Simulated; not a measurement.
# Ti2O (P-3m1): a series of runs

The runs below take Ti2O through single point, with PBE.

Everything below comes from runs of the program. Logs are shortened: lines on timing, memory, paths and dates and some standing lists are left out, and cuts for length are marked.

### 1 The crystal as given

It takes space group P-3m1 (No. 164, trigonal). The conventional cell has a = 2.919 Å, b = 2.919 Å, c = 4.713 Å, α = 90.00°, β = 90.00°, γ = 120.00°. Ti (site symmetry 3m) is surrounded by 3 O at 2.14 Å. O (site symmetry -3m) is surrounded by 6 Ti at 2.14 Å.

### 2 Single point, PBE, 10.90 Å³/atom (volume scaled by 0.94)

Input file input.yaml:

```yaml
crystal:
  lattice:
    - [2.8598036858, 0.0, 0.0]
    - [-1.4299018429, 2.4766626417, 0.0]
    - [0.0, 0.0, 4.6167893304]
  atoms:
    - { symbol: Ti, position: [0.3333333333, 0.6666666667, 0.72126] }
    - { symbol: Ti, position: [0.6666666667, 0.3333333333, 0.27874] }
    - { symbol: O, position: [0.0, 0.0, 0.0] }
kpoints:
  mp_grid: { grid: [10, 10, 6] }
scf:
  occupations: { method: fermi_dirac, width: 0.05 }
hamiltonian:
  xc: pbe
  pseudopotentials: { kind: all_electron, lapw: { basis_error: 0.001 } }
output:
  forces: true
  stress: true
  eigenvalues: true
```

Potentials or basis: all-electron LAPW, scalar-relativistic.

Launch:

```console
> dft run input.yaml --threads 2 --pin off --max-ram 5120MiB --backend cpu --events-out ev --progress --plain --runs-dir out
```

The program printed:

```text
Warning: RAYON_NUM_THREADS=2 ignored (pool sized by the plan → 2); use --threads N
LAPW: plane waves up to 9.712 Å⁻¹, error target 1.0e-3 eV per atom; small_component_spin mean_spin; O in spheres of 0.967 Å, 8 of its electrons in bands, Dirac shells []; Ti in spheres of 1.126 Å, 20 of its electrons in bands, Dirac shells [] (how accurate: hamiltonian.pseudopotentials.lapw.basis_error, Limitations)
Engine: dft, aarch64-unknown-linux-gnu
Pseudopotentials: kind: all_electron
Pseudopotential: Ti, LAPW, valence charge 20, lapw/all_electron/scalar/gaussian/Ti, Koelling and Harmon's equation, gaussian nucleus
Pseudopotential: O, LAPW, valence charge 8, lapw/all_electron/scalar/gaussian/O, Koelling and Harmon's equation, gaussian nucleus
Functional definition: PBE
  parameter kappa = 0.804
  parameter beta = 0.06672455060314922
  exchange = pbe_x(kappa = kappa, mu = beta*pi^2/3)
  correlation = pbe_c(beta = beta)
Crystal: 3 atoms, lattice volume = 32.700 Å³
Basis set: ecut = 359.39874622714154 eV, 537 PW (Γ), exchange–correlation at level 2
Bands: 29, of which v1, the nominal top of the filled ones, is band 24 counted from 1 (23 counted from 0)
Symmetry: 12 space group operations
Space group: P-3m1 (ITA 164), of the structure as read, at distance tolerance 3.2e-5 Å
k-points: 72 of 600
Non-local potential: Ti, projectors of the file, none
Non-local potential: O, projectors of the file, none
Initial density: superposition of atomic densities (chi_scale 0.1, normalization cell, long waves kept (reshape's long-wave potential 0.14 eV rms))
Initial wavefunctions: plane waves of lowest kinetic energy (no species holds an atomic orbital)
Functional: x = pbe(κ = 0.804, μ = 0.2195149727645171), c = pbe(β = 0.06672455060314922)
iter 1 solved again at ethr=5.20e-3 eV; its pass at ethr=1.00e-1 eV (dr2=2.50e0 eV) is discarded
SCF iter   1: F=—  HF=-48518.996132 eV  |F-HF|=—  |Δ(HF+E_count)|=         —  Δρ=8.59e-2  dr2=2.50e0  ethr=5.20e-3  ⟨swp⟩=2.0  Hψ=13152  notcnv=0
preconditioner: auto → Kerker (q_TF=auto, 2.909 Å⁻¹)  [metal: Δε(μ)=0.093 eV  Ē_g=9.745 eV  σ=0.050 eV  W_gap=0.40  n_scr=22 (ndim 8)  ℏωp=24.3 eV  f_vac=0.000  D(μ)=0.54/eV (n_scr^D=2)]
SCF iter   2: F=—  HF=-48517.976372 eV  |F-HF|=—  |Δ(HF+E_count)|=    1.02e0  Δρ=3.21e-2  dr2=1.14e0  ethr=5.20e-3  ⟨swp⟩=3.0  Hψ=6464  notcnv=0
SCF iter   3: F=—  HF=-48517.750708 eV  |F-HF|=—  |Δ(HF+E_count)|=   2.26e-1  Δρ=3.14e-2  dr2=6.19e-1  ethr=2.38e-3  ⟨swp⟩=2.0  Hψ=6631  notcnv=0
SCF iter   4: F=—  HF=-48517.624735 eV  |F-HF|=—  |Δ(HF+E_count)|=   1.26e-1  Δρ=8.66e-3  dr2=9.21e-2  ethr=1.29e-3  ⟨swp⟩=2.4  Hψ=6388  notcnv=0
SCF iter   5: F=—  HF=-48517.601534 eV  |F-HF|=—  |Δ(HF+E_count)|=         —  Δρ=4.56e-3  dr2=1.37e-2  ethr=1.92e-4  ⟨swp⟩=3.0  Hψ=6945  notcnv=0
the basis was enlarged: its passes take 542.9 KiB over the memory plan, 2 of 2 planned eigensolver slots
iter 6 solved again at ethr=1.54e-6 eV; its pass at ethr=2.86e-5 eV (dr2=7.38e-4 eV) is discarded
SCF iter   6: F=—  HF=-48517.597083 eV  |F-HF|=—  |Δ(HF+E_count)|=   4.45e-3  Δρ=1.11e-3  dr2=7.32e-4  ethr=1.54e-6  ⟨swp⟩=2.0  Hψ=10992  notcnv=0
SCF iter   7: F=—  HF=-48517.596791 eV  |F-HF|=—  |Δ(HF+E_count)|=   2.92e-4  Δρ=5.28e-4  dr2=1.10e-4  ethr=1.53e-6  ⟨swp⟩=3.0  Hψ=6719  notcnv=0
SCF iter   8: F=—  HF=-48517.596727 eV  |F-HF|=—  |Δ(HF+E_count)|=   6.36e-5  Δρ=2.68e-4  dr2=3.98e-5  ethr=2.29e-7  ⟨swp⟩=2.0  Hψ=6501  notcnv=0
SCF iter   9: F=—  HF=-48517.596710 eV  |F-HF|=—  |Δ(HF+E_count)|=   1.73e-5  Δρ=1.25e-4  dr2=8.17e-6  ethr=8.29e-8  ⟨swp⟩=2.1  Hψ=6502  notcnv=0
SCF iter  10: F=—  HF=-48517.596707 eV  |F-HF|=—  |Δ(HF+E_count)|=   3.12e-6  Δρ=1.68e-5  dr2=1.03e-7  ethr=1.70e-8  ⟨swp⟩=2.2  Hψ=6512  notcnv=0
SCF iter  11: F=-48517.596707 eV  HF=-48517.596707 eV  |F-HF|=7.46e-9  |Δ(HF+E_count)|=   1.28e-8  Δρ=5.00e-6  dr2=9.30e-9  ethr=2.15e-10  ⟨swp⟩=2.1  Hψ=6509  notcnv=0
SCF 1 converged in 11 iterations: F = -48517.596707 eV  dr2 = 9.30e-9
SCF converged after 11 iterations
Free energy (F): -48517.596707 eV
Harris-Foulkes:  -48517.596707 eV  (|F-HF|=7.46e-9)
Internal energy: -48517.589732 eV  (E = F + TS)
E sigma→0 (E₀):  -48517.593220 eV
Entropy (-TS):   -0.006975 eV (-2.325 meV/atom)
Fermi energy:    17.730499 eV
--- Per-component energies (eV) ---
  E_band       = -8267.985686
  E_kinetic    = 48979.307816
  E_xc         = -2534.549093
  E_electrostatic = -94962.348455  (all electrons and nuclei)
  E_smearing   = -0.006975  (= −TS)
  E_closure    = 0.000000  (closes the sum)
  E_atoms      = -48494.145604  (free atoms, spherical and without spin; not in F)
  Σ components = -48517.596707   (vs F -48517.596707, Δ=0.00e0)
  Basis errors (estimates in eV, not in F): energy 3.2e-4 per atom: plane waves 2.8e-4 (1.6e-4 summed), levels above the bands 7.1e-18, relativity 4.7e-8, radial functions 4.3e-5, core shells 7.0e-12; eigenvalues (radial functions only) 9.2e-7; not estimated: angular momenta, meshes, grids; target (lapw.basis_error) 1.0e-3; muffin-tin radii O 0.967 Å, Ti 1.126 Å
--- Forces (eV/Å), atoms counted from 1 ---
  atom   1  Ti     0.00000000    -0.00000000     1.13789499
  atom   2  Ti    -0.00000000     0.00000000    -1.13789499
  atom   3  O      0.00000000     0.00000000     0.00000000
  max |Σ_I F_I| component: 2.63e-31 eV/Å
--- Stress (GPa, compression-positive) ---
       25.533196       0.000000       0.000000
        0.000000      25.533196      -0.000000
        0.000000      -0.000000      32.990481
  P = ⅓ Tr σ = 28.0190 GPa (280.190 kbar)
--- Band table (eV; the first three rows and the last of 72) ---
  k-point 0: bands = ["-513.2173", "-513.2173", "-490.6768", "-420.4938", "-420.4938", "-420.4804", "-420.4804", "-420.4804", "-420.4804", "-39.2869", "-39.0546", "-16.1559", "-15.1917", "-15.1917", "-15.0595", "-15.0425", "-15.0425", "-3.6341", "9.8183", "11.7070", "11.7070", "14.1229", "17.2908", "18.1428", "18.2263", "18.2263", "18.7593", "18.7593", "19.2154"]
  k-point 1: bands = ["-513.2173", "-513.2173", "-490.6768", "-420.4938", "-420.4938", "-420.4804", "-420.4804", "-420.4804", "-420.4804", "-39.2776", "-39.0643", "-16.0922", "-15.1879", "-15.1879", "-15.1335", "-15.0463", "-15.0463", "-3.6086", "9.6900", "11.6795", "11.6795", "14.4269", "16.9856", "18.1717", "18.1717", "18.5089", "18.7716", "18.7716", "19.5323"]
  k-point 2: bands = ["-513.2173", "-513.2173", "-490.6768", "-420.4938", "-420.4938", "-420.4804", "-420.4804", "-420.4804", "-420.4804", "-39.2558", "-39.0869", "-15.9216", "-15.3247", "-15.1796", "-15.1796", "-15.0546", "-15.0546", "-3.5575", "9.4597", "11.6261", "11.6261", "15.1148", "16.5556", "17.9382", "17.9382", "19.0331", "19.3288", "19.3288", "19.9296"]
  k-point 71: bands = ["-513.2173", "-513.2173", "-490.6768", "-420.4938", "-420.4938", "-420.4804", "-420.4804", "-420.4804", "-420.4804", "-39.0603", "-39.0421", "-15.8447", "-15.8419", "-15.6557", "-15.5343", "-15.1839", "-15.1598", "-3.0528", "9.6718", "10.0932", "10.5908", "15.9952", "16.8491", "16.8924", "19.0499", "19.1567", "19.7688", "20.7660", "20.8730"]
```

It took 16 s on 2 threads of Arm Neoverse V1, shared host; peak memory 0.44 GiB.

Results:

```
Free energy            : -48517.5967 eV
Pressure               : 28.0 GPa
Largest force          : 1.138 eV/Å
Band gap on the k mesh : none (metal or under the smearing width)
```

Caveat: semilocal functionals often make such compounds metallic where correlation or magnetic order opens a gap, which also shifts bond lengths; forces of over 1 eV/Å show positions far from the minimum, so gaps and moduli don't describe the material at rest.

### 3 Single point, PBE, 11.13 Å³/atom (volume scaled by 0.96)

Changes to input.yaml since step 2:

```diff
@@ -2,5 +2,5 @@
   lattice:
-    - [2.8598036858, 0.0, 0.0]
-    - [-1.4299018429, 2.4766626417, 0.0]
-    - [0.0, 0.0, 4.6167893304]
+    - [2.8799438119, 0.0, 0.0]
+    - [-1.439971906, 2.4941045026, 0.0]
+    - [0.0, 0.0, 4.6493030025]
   atoms:
```

Potentials or basis: all-electron LAPW, scalar-relativistic.

Launch:

```console
> dft run input.yaml --threads 2 --pin off --max-ram 5120MiB --backend cpu --events-out ev --progress --plain --runs-dir out
```

Wall time 16 s (2 threads of Arm Neoverse V1, shared host); peak memory 0.44 GiB.

Results (log left out):

- Free energy: -48517.7053 eV
- Pressure: 22.1 GPa
- Largest force: 1.133 eV/Å
- Band gap on the k mesh: none (metal or under the smearing width)

Caveat: semilocal functionals often make such compounds metallic where correlation or magnetic order opens a gap, which also shifts bond lengths; forces of over 1 eV/Å show positions far from the minimum, so gaps and moduli don't describe the material at rest.

### 4 Single point, PBE, 11.36 Å³/atom (volume scaled by 0.98)

Changes to input.yaml since step 3:

```diff
@@ -2,5 +2,5 @@
   lattice:
-    - [2.8799438119, 0.0, 0.0]
-    - [-1.439971906, 2.4941045026, 0.0]
-    - [0.0, 0.0, 4.6493030025]
+    - [2.899806121, 0.0, 0.0]
+    - [-1.4499030605, 2.5113057669, 0.0]
+    - [0.0, 0.0, 4.6813681744]
   atoms:
```

Launch:

```console
> dft run input.yaml --threads 2 --pin off --max-ram 5120MiB --backend cpu --events-out ev --progress --plain --runs-dir out
```

Run time: 15 s. Hardware: 2 threads of Arm Neoverse V1, shared host; peak memory 0.45 GiB.

Results (log left out):

```
Free energy            : -48517.7894 eV
Pressure               : 16.7 GPa
Largest force          : 1.124 eV/Å
Band gap on the k mesh : none (metal or under the smearing width)
```

Caveat: semilocal functionals often make such compounds metallic where correlation or magnetic order opens a gap, which also shifts bond lengths; forces of over 1 eV/Å show positions far from the minimum, so gaps and moduli don't describe the material at rest.

### 5 Single point, PBE, 11.60 Å³/atom

Changes to input.yaml since step 4:

```diff
@@ -2,5 +2,5 @@
   lattice:
-    - [2.899806121, 0.0, 0.0]
-    - [-1.4499030605, 2.5113057669, 0.0]
-    - [0.0, 0.0, 4.6813681744]
+    - [2.9194, 0.0, 0.0]
+    - [-1.4597, 2.5282745638, 0.0]
+    - [0.0, 0.0, 4.713]
   atoms:
```

Launch:

```console
> dft run input.yaml --threads 2 --pin off --max-ram 5120MiB --backend cpu --events-out ev --progress --plain --runs-dir out
```

Wall time 15 s (2 threads of Arm Neoverse V1, shared host); peak memory 0.45 GiB.

Results (log left out):

* Free energy: -48517.8515 eV
* Pressure: 11.9 GPa
* Largest force: 1.111 eV/Å
* Band gap on the k mesh: none (metal or under the smearing width)

Caveat: semilocal functionals often make such compounds metallic where correlation or magnetic order opens a gap, which also shifts bond lengths; forces of over 1 eV/Å show positions far from the minimum, so gaps and moduli don't describe the material at rest.

### 6 Single point, PBE, 11.83 Å³/atom (volume scaled by 1.02)

Changes to input.yaml since step 5:

```diff
@@ -2,5 +2,5 @@
   lattice:
-    - [2.9194, 0.0, 0.0]
-    - [-1.4597, 2.5282745638, 0.0]
-    - [0.0, 0.0, 4.713]
+    - [2.9387343383, 0.0, 0.0]
+    - [-1.4693671691, 2.5450185919, 0.0]
+    - [0.0, 0.0, 4.7442128302]
   atoms:
```

Potentials or basis: all-electron LAPW, scalar-relativistic.

Launch:

```console
> dft run input.yaml --threads 2 --pin off --max-ram 5120MiB --backend cpu --events-out ev --progress --plain --runs-dir out
```

It took 15 s on 2 threads of Arm Neoverse V1, shared host; peak memory 0.45 GiB.

Results (log left out):

```
Free energy            : -48517.8933 eV
Pressure               : 7.5 GPa
Largest force          : 1.096 eV/Å
Band gap on the k mesh : none (metal or under the smearing width)
```

Caveat: semilocal functionals often make such compounds metallic where correlation or magnetic order opens a gap, which also shifts bond lengths; forces of over 1 eV/Å show positions far from the minimum, so gaps and moduli don't describe the material at rest.

### 7 Single point, PBE, 12.06 Å³/atom (volume scaled by 1.04)

Changes to input.yaml since step 6:

```diff
@@ -2,5 +2,5 @@
   lattice:
-    - [2.9387343383, 0.0, 0.0]
-    - [-1.4693671691, 2.5450185919, 0.0]
-    - [0.0, 0.0, 4.7442128302]
+    - [2.9578175635, 0.0, 0.0]
+    - [-1.4789087818, 2.5615451498, 0.0]
+    - [0.0, 0.0, 4.7750202702]
   atoms:
```

Launch:

```console
> dft run input.yaml --threads 2 --pin off --max-ram 5120MiB --backend cpu --events-out ev --progress --plain --runs-dir out
```

It took 15 s on 2 threads of Arm Neoverse V1, shared host; peak memory 0.45 GiB.

Results (log left out):

```
Free energy            : -48517.9171 eV
Pressure               : 3.5 GPa
Largest force          : 1.079 eV/Å
Band gap on the k mesh : none (metal or under the smearing width)
```

Caveat: semilocal functionals often make such compounds metallic where correlation or magnetic order opens a gap, which also shifts bond lengths; forces of over 1 eV/Å show positions far from the minimum, so gaps and moduli don't describe the material at rest.

### 8 Single point, PBE, 12.29 Å³/atom (volume scaled by 1.06)

Changes to input.yaml since step 7:

```diff
@@ -2,5 +2,5 @@
   lattice:
-    - [2.9578175635, 0.0, 0.0]
-    - [-1.4789087818, 2.5615451498, 0.0]
-    - [0.0, 0.0, 4.7750202702]
+    - [2.9766576738, 0.0, 0.0]
+    - [-1.4883288369, 2.5778611639, 0.0]
+    - [0.0, 0.0, 4.8054352321]
   atoms:
```

Launch:

```console
> dft run input.yaml --threads 2 --pin off --max-ram 5120MiB --backend cpu --events-out ev --progress --plain --runs-dir out
```

Wall time 17 s (2 threads of Arm Neoverse V1, shared host); peak memory 0.45 GiB.

The run converged. Its results:

```
Free energy            : -48517.9246 eV
Pressure               : -0.1 GPa
Largest force          : 1.060 eV/Å
Band gap on the k mesh : none (metal or under the smearing width)
```

Caveat: semilocal functionals often make such compounds metallic where correlation or magnetic order opens a gap, which also shifts bond lengths; forces of over 1 eV/Å show positions far from the minimum, so gaps and moduli don't describe the material at rest.

### 9 For comparison

An earlier run on the cell as given: functional PBE; potentials or basis all-electron LAPW, scalar-relativistic; cutoff 345 eV (chosen from the basis error); basis error allowed 0.001 eV/atom; k mesh 10 × 10 × 6; occupations fermi-dirac, width 0.05 eV; no spin polarisation.

* Pressure: 11.9 GPa
* Largest force: 1.111 eV/Å
* Band gap on the k mesh: none (metal or under the smearing width)
* Loewdin charges: Ti +0.48; O -0.73 e
